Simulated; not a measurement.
Runs of the program on MnO2. It takes space group R-3m (No. 166, trigonal). The conventional cell has a = 2.857 Å, b = 2.857 Å, c = 13.752 Å, α = 90.00°, β = 90.00°, γ = 120.00°. Mn (site symmetry -3m) is surrounded by 6 O at 1.90 Å. O (site symmetry 3m) has 3 Mn at 1.90 Å as nearest neighbours. Measurements of this composition are mostly on another form, of space group No. 136.

```tsv
task	level	cell	cutoff (eV)	basis error allowed	gap on the mesh (eV)	pressure (GPa)	moment (μB)	V0 of scaled cells (Å³/atom)	B0 (GPa)	largest force (eV/Å)
equation of state	PBEsol	as given	-	0.001 eV/atom	-	-	-	10.69	206	-
equation of state	LDA	as given	-	0.002 eV/atom	-	-	-	10.37	(d)	-
band structure	PBEsol	as given	418	0.002 eV/atom	0.78	-2.0	3.00	-	-	0.16
single point	PBEsol	as given	452	0.001 eV/atom	0.78	-2.0	3.00	-	-	0.16
equation of state	r2SCAN	as given	-	0.002 eV/atom	-	-	-	10.76	(b)	-
band structure	r2SCAN	as given	418	0.002 eV/atom	1.99	-0.8	3.00	-	-	0.09
band structure	LDA	as given	417	0.002 eV/atom	(a)	-8.5	3.00	-	-	(c)
single point	PBEsol	atoms moved at random, drawn with an rms of 0.05 Å	512	0.001 eV/atom	0.64	3.9	3.00	-	-	2.07
```

Alike in all rows: potentials or basis all-electron LAPW, scalar-relativistic; spin collinear, ferromagnetic start; k mesh 11 × 11 × 11; smearing fermi-dirac 0.05 eV.

Estimate the missing entries.

(a) 0.48; (b) 210; (c) 0.53; (d) 227.

Caveats: a cell with one magnetic atom can't hold antiferromagnetic order, which such compounds often take (some runs); the cell was scaled at fixed shape and fractional positions, which overstates the stiffness of a crystal with free parameters, most of all of layers and chains (some runs); an odd mesh through Γ misses points on the zone boundary, where band edges often lie (some runs).

The runs don't all hold the same shells in valence.

Wall-clock times with 3 atoms in the input: LDA band structure, 14 s; PBEsol band structure, 15 s; r2SCAN band structure, 20 s; LDA equation of state, 2.4 min; PBEsol single point (2 runs), 30 s to 6.2 min each; r2SCAN equation of state, 3.6 min; PBEsol equation of state, 4.1 min. They ran on 4 threads of various AMD EPYC and Intel Xeon processors. The times give a sense of scale, and aren't a controlled comparison. The hosts were shared with other jobs. The program was a development build.
